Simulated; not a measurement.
Space group Fm-3c (No. 226). a = 11.758 Å, b = 11.758 Å, c = 11.758 Å, α = 90.00°, β = 90.00°, γ = 90.00°
```
atom site symmetry x y z
  Ba    8a       432  0.7500  0.7500  0.7500
  Cu    8b m-3.  0.0000  0.0000  0.0000
  Cu   96i m..  0.5000  0.1794  0.6147
```

Equation of state of this BaCu₁₃ structure (not necessarily the ground state), with shape and atoms relaxed at each volume where symmetry leaves them free. It has no gap at any of these volumes. The calculation used DFT PBE, scalar-relativistic, plane waves, PAW.

Cutoff 420 eV; k points 6×6×6 on the computed 28-atom cell (Γ-centred); Gaussian smearing, width 0.10 eV; no spin polarisation.

| V (Å³/atom) | E − E(largest V) (meV/atom) | P (GPa) |
| --- | --- | --- |
| 12.773 | 46.21 | 17.35 |
| 13.209 | 6.92 | 11.75 |
| 13.644 | -18.45 | 7.08 |
| 14.080 | -32.23 | 3.20 |
| 14.515 | -36.36 | -0.03 |
| 14.950 | -32.51 | -2.69 |
| 15.386 | -22.07 | -4.88 |
| 15.967 | 0.00 | -7.15 |

**Question.** Fit a third-order Birch–Murnaghan equation to E(V).

**Answer.** V0 = 14.51 Å³/atom, B0 = 97 GPa, B0' = 5.3.

Spin-orbit coupling is left out, which matters for the bands of heavy elements.

Cost: 8 runs of about 2 core-hours in all, on Arm Neoverse V1 (shared hosts).